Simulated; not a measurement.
## WO3: O vacancy

The calculation used DFT PBE+U, scalar-relativistic, plane waves, PAW. Settings: 420 eV cutoff, 2×2×2 k-mesh, shifted by half a step, Gaussian smearing of 0.01 eV, no spin polarisation, U_eff W 6.2 eV on d shells.

Host crystal, relaxed:

```xyz
12
Lattice="7.4435 0.0000 0.0000 -3.7217 6.4462 0.0000 0.0000 0.0000 3.8273" Properties=species:S:1:pos:R:3 pbc="T T T"
W     1.8609    3.2231    0.0000
W    -1.8609    3.2231    0.0000
W     3.7217    0.0000    0.0000
O     0.0000    2.7621    0.0000
O     1.3296    5.0652    0.0000
O     3.7217    3.6841    0.0000
O     5.0514    1.3811    0.0000
O    -1.8609    3.2231    1.9136
O     3.7217    0.0000    1.9136
O     1.8609    3.2231    1.9136
O    -1.3296    5.0652    0.0000
O     2.3921    1.3811    0.0000
```

Supercell of 36 atoms, rows in host cell vectors: -1 0 -1; 1 1 -1; 0 -1 -1. Atoms relax at the host's cell, keeping the symmetry that the supercell leaves at the site. The cell is small, so energies carry finite-size errors of tenths of an eV. The host's Kohn–Sham gap is 1.11 eV.

Spin-orbit coupling is left out, which matters for the bands and energies of heavy elements.

Defect: O vacancy set at (0.214, 0.428, 0.000) of the host cell. Before relaxation its nearest neighbours are 2 W at 1.92 Å.

```tsv
charge	moment (μB)	largest move (Å)	atoms near the site
0	0.00	0.31	2 W at 2.23 Å, 2 O at 2.45 Å, 2 O at 2.66 Å, 2 O at 2.67 Å, 2 O at 2.74 Å
```

Wall times, where recorded: PBE+U single point (36 atoms), 5.3 s on 4 threads of AMD EPYC 7R43 (Zen 3); PBE+U relaxation (35 atoms), 5.1 min on 4 threads of Arm Neoverse V2. Launch command: `dft run input.yaml --threads 4 --pin off --max-ram 10240MiB --backend cpu --events-out ev --progress --plain --runs-dir out`. This isn't a like-for-like benchmark. The machines were shared, and the program was a development build.
